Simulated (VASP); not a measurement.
Input of a VASP 6.6.1 run:

File INCAR:

```
PREC = Accurate
ENCUT = 520
EDIFF = 1E-7
ISMEAR = -5
SIGMA = 0.05
LREAL = False
LASPH = True
NELM = 60
ALGO = Fast
ISIF = 2
LWAVE = False
LCHARG = False
MAGMOM = 0 0 0 0 0 0
LORBIT = 11
LSORBIT = True
GGA_COMPAT = False
GGA = RE
IVDW = 12
ICORELEVEL = 1
```

File KPOINTS:

```
Automatic mesh
0
Gamma
  6 6 6
```

The input POSCAR:

```
SnS
1.0
    0.0000000000      2.9000000000      2.9000000000
    2.9000000000      0.0000000000      2.9000000000
    2.9000000000      2.9000000000      0.0000000000
Sn S
1 1
Direct
    0.5000000000      0.5000000000      0.5000000000
    0.0000000000      0.0000000000      0.0000000000
```

Potentials or basis: VASP PAW PBE potentials, release 64 (Sn_d, S).

Launch:

```bash
$ cat potpaw_PBE.64/Sn_d/POTCAR potpaw_PBE.64/S/POTCAR > POTCAR
$ mpirun -np 1 vasp_ncl > vasp.out
```

(1) Estimate the dispersion energy per atom.

(2) Predict the pressure.

## Answers

(1) -0.640 eV.

(2) -2.2 GPa.

Caveat: the PAW data sets were made with another functional, which shifts forces and pressure a little.

Cost: the VASP run behind this (2 atoms in its input) needed 58 s on one MPI rank of Intel Xeon Platinum 8488C (Sapphire Rapids). The host was shared with other jobs.
